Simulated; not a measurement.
# InP: random displacements

All numbers below come from DFT PBEsol, scalar-relativistic, plane waves, PAW. The runs took a 420 eV cutoff, a Γ-centred 12×12×6 mesh and Gaussian smearing (0.02 eV). No spin polarisation. Energies are free energies at this smearing, counted from the undisturbed cell; pressure is positive in compression.

The undisturbed cell (as given, not relaxed at this level; this wurtzite form isn't the usual structure):

```yaml
crystal:
  lattice:
    - [4.16811, 0.00000, 0.00000]
    - [-2.08406, 3.60969, 0.00000]
    - [0.00000, 0.00000, 6.83999]
  atoms:
    - { symbol: In, position: [0.66667, 0.33333, 0.50020] }
    - { symbol: In, position: [0.33333, 0.66667, 0.00020] }
    - { symbol: P, position: [0.66667, 0.33333, 0.87480] }
    - { symbol: P, position: [0.33333, 0.66667, 0.37480] }
```

The atoms are displaced (Å, in the unstrained cell):

| atom | ux | uy | uz |
| --- | --- | --- | --- |
| In1 | 0.027 | -0.020 | -0.011 |
| In2 | -0.004 | 0.008 | 0.001 |
| P3 | 0.015 | 0.029 | -0.025 |
| P4 | -0.038 | -0.017 | 0.035 |

Strain (Voigt, engineering shear): (0.0120, 0.0002, -0.0008, -0.0048, -0.0059, -0.0115).

Question: What are the energy change, the stress and the forces?

Answer: ΔE = 12.1 meV/atom; stress (xx, yy, zz, yz, xz, xy; compression positive) (-1.89, -1.27, -1.15, 0.31, -0.10, 1.43) GPa; gap on the mesh 0.47 eV.
```csv
atom,Fx (eV/Å),Fy,Fz
In1,-0.51,0.08,0.04
In2,0.20,0.10,0.01
P3,-0.24,-0.12,0.31
P4,0.56,-0.07,-0.36
```

Cost: 1 run of about 0.52 core-minutes, on AMD EPYC 9R45 (Zen 5) (shared hosts).